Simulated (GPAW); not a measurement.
Write an ASE script for GPAW 26.7.0 that does the following.

```yaml
Task: relaxation of cell and atoms
Functional: PBEsol
Dispersion: D4
Potentials_or_basis: PAW data sets generated in the run's folder for this functional
Cutoff: 600 eV
Basis: pw
k_mesh: 13 × 13 × 13
Occupations: fermi-dirac, width 0.05 eV
Spin: collinear spin, ferromagnetic start
Starting_moments: "[1.0] μB"
Maxiter: 150
Optimizer: BFGS
Fmax: 0.02 eV/Å
Max_steps: 60
Convergence: density=1e-05 forces=0.0001
```

The system is Ni.

```
Ni
1.0
     0.00000    1.73757    1.73757
     1.73757    0.00000    1.73757
     1.73757    1.73757    0.00000
Ni
1
Direct
  0.00000 0.00000 0.00000
```

These files were run (other wordings do the same):

run.py

```python
from ase import Atoms
from ase.calculators.mixing import SumCalculator
from ase.filters import FrechetCellFilter
from ase.io import write
from ase.optimize import BFGS
from dftd4.ase import DFTD4
from gpaw import GPAW, PW, setup_paths

setup_paths.insert(0, '.')

atoms = Atoms(['Ni'],
              cell=[[0.0, 1.737572933, 1.737572933],
                    [1.737572933, 0.0, 1.737572933],
                    [1.737572933, 1.737572933, 0.0]],
              scaled_positions=[[0.0, 0.0, 0.0]],
              pbc=True)
atoms.set_initial_magnetic_moments([1.0])

calc = GPAW(mode=PW(600),
            xc='PBEsol',
            kpts={'size': (13, 13, 13), 'gamma': True},
            occupations={'name': 'fermi-dirac', 'width': 0.05},
            nbands=17,
            convergence={'density': 1e-05, 'forces': 0.0001},
            maxiter=150,
            txt='gpaw.txt')
atoms.calc = SumCalculator([calc, DFTD4(method='pbesol')])
opt = BFGS(FrechetCellFilter(atoms), trajectory='relax.traj', logfile='-')
done = opt.run(fmax=0.02, steps=60)
calc.write('gs.gpw')
write('result.traj', atoms)
print('Converged:', done)
print('Cell:', atoms.cell.cellpar().round(4))
print('Volume:', round(atoms.get_volume(), 4))
print(atoms.get_scaled_positions().round(5))
```

Potentials or basis: PAW data sets generated in the run's folder for this functional, pw.

The run is started by

```console
$ gpaw-setup -f PBEsol Ni
$ OMP_NUM_THREADS=1 python run.py
```

Results of the run:

The relaxed volume is 10.36 Å³/atom and the relaxed cell is a = 2.447 Å, b = 2.447 Å, c = 2.447 Å, α = 60.00°, β = 60.00°, γ = 60.00°. The space group after relaxing (to 0.05 Å) is Fm-3m (No. 225) and the energy gained by relaxing is 1.4 meV/atom. The ionic steps are 3. The pressure after relaxing is 0.0 GPa, the band gap on the k mesh is none (metal or under the smearing width) and the net moment is 0.63 μB per cell. The site moments are Ni +0.66 μB and the dispersion energy per atom is -0.274 eV.

Caveat: each step starts from the last one's moments, so a moment once lost doesn't come back; the stock nickel data set gives pressures a few GPa off other programs; the real-space grid changes only in steps as the cell moves; pairwise dispersion overbinds metals, which lowers pressure and volume.

Wall time 34 s on 1 thread of AMD EPYC 9R45 96-Core Processor (Zen 5), with other jobs on the host, peak memory 0.18 GiB.
